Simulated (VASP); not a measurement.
Runs of VASP 6.6.1 on Si (a cell with a defect). The cell holds a defect, 23 atoms: a = 11.534 Å, b = 7.689 Å, c = 7.689 Å, α = 60.00°, β = 60.00°, γ = 60.00°. 

| task | level | potentials or basis | fixed moment (μB) | cell | k mesh | grid for exact exchange (PRECFOCK) | screening parameter | mesh quality | moment (μB) | largest force (eV/Å) |
| --- | --- | --- | --- | --- | --- | --- | --- | --- | --- | --- |
| single point | LDA | VASP PAW LDA potentials, release 64 (Si) | 3 | as given | 2 × 3 × 3 | - | - | not flagged | 3.00 | (a) |
| single point | PBEsol | VASP PAW PBE potentials, release 64 (Si) | 1 | as given | 2 × 3 × 3 | - | - | not flagged | 1.00 | 0.41 |
| relaxation of the atoms | PBEsol | VASP PAW PBE potentials, release 64 (Si) | 3 | atoms relaxed from: atoms moved at random, drawn with an rms of 0.05 Å | 2 × 3 × 3 | - | - | not flagged | 3.00 | 0.03 |
| single point | HSE06 | VASP PAW PBE potentials, release 64 (Si) | 3 | as given | 2 × 2 × 2 | Fast | 0.2 1/A | coarse | 3.00 | 0.23 |
| single point | PBEsol | VASP PAW PBE potentials, release 64 (Si) | 3 | as given | 2 × 3 × 3 | - | - | not flagged | 3.00 | 0.03 |
| single point | PBEsol | VASP PAW PBE potentials, release 64 (Si) | - | as given | 2 × 3 × 3 | - | - | not flagged | (b) | 0.44 |

Alike in all rows: spin collinear, ferromagnetic start; cutoff (eV) 350; smearing gaussian 0.03 eV.

Q: Fill in the values left out.

A: (a) 0.09; (b) 0.06.

Caveats: some runs use coarse meshes; the cell was measured hot, at 618 K (some runs); the total moment is fixed, so each spin has its own Fermi level (some runs); the PAW data sets were made with another functional, which shifts forces and pressure a little (some runs).

Wall-clock times with 23 atoms in the input: LDA single point, 3.1 min; PBEsol single point (3 runs), 3 to 4.3 min each; HSE06 single point, 18 min; PBEsol relaxation, 40 min. They ran on one MPI rank of Intel Xeon 6975P-C (Granite Rapids). Launch command: `mpirun -np 1 vasp_std > vasp.out`. The times give a sense of scale, and aren't a controlled comparison. The hosts were shared with other jobs, which can slow a run.
